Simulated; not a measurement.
Ca₂AsI (started from an entry of an open crystallographic database), relaxed with r2SCAN, was run in a plane-wave code under altered settings. All numbers are computed, without spin polarisation but where a row says otherwise.

```
Ca As I
1.0
     2.19170    1.26538    7.45736
    -2.19170    1.26538    7.45736
     0.00000   -2.53075    7.45736
Ca As I
2 1 1
Direct
  0.23114 0.23114 0.23114
  0.76886 0.76886 0.76886
  0.50000 0.50000 0.50000
  0.00000 0.00000 0.00000
```

The base run's other keys:
```yaml
kpoints:
  mp_grid: { grid: [4, 4, 4] }
hamiltonian:
  xc: hse06
scf:
  occupations: { method: fixed }
  n_extra_bands: 5
```

It takes 15 iterations with 2443 plane waves at 420 eV and 13 k points, and leaves a mean stress of +0.26 GPa. The gap over this mesh is 2.252 eV. It ran on 4 threads of Arm Neoverse N1, on a shared host.

Outcomes, with energy and stress as changes against the base:
```
                                 setting    outcome  ΔF (meV/atom)  Δ mean stress (GPa)  gap on the mesh (eV)  iterations  wall time
PBE hybrid, exx coeff 0.2, omega 0.1 1/Å  converged              –                  0.0                 2.346          14       58 s
               scf.exx.ecutfock_ratio: 4  converged            0.0                  0.0                 2.252          15       59 s
       scf.mixing.preconditioner: kerker  converged            0.0                  0.0                 2.252          19       65 s
```
A dash marks a value that wasn't obtained or can't be compared. Stress is positive in compression. The base took 64 s.

- PBE hybrid, exx coeff 0.2, omega 0.1 1/Å. That is 20 % exact exchange, screened with ω = 0.1 1/Å, against HSE06's 25 % screened at 0.208 1/Å. The mean stress moves by 0.0 GPa and the gap on the mesh by +0.094 eV (to 2.346). Totals of different functionals aren't comparable. The program warns that on this mesh the truncation of the exchange isn't bounded, so part of the change can be an error of the mesh.

Within 1 meV an atom, 0.1 GPa and 0.005 eV of the base stay: scf.exx.ecutfock_ratio: 4; scf.mixing.preconditioner: kerker.

No spin-orbit coupling is included; it can move band edges with weight on the heavy atoms by tenths of an eV.

The stress of a hybrid is loosely converged in these runs.
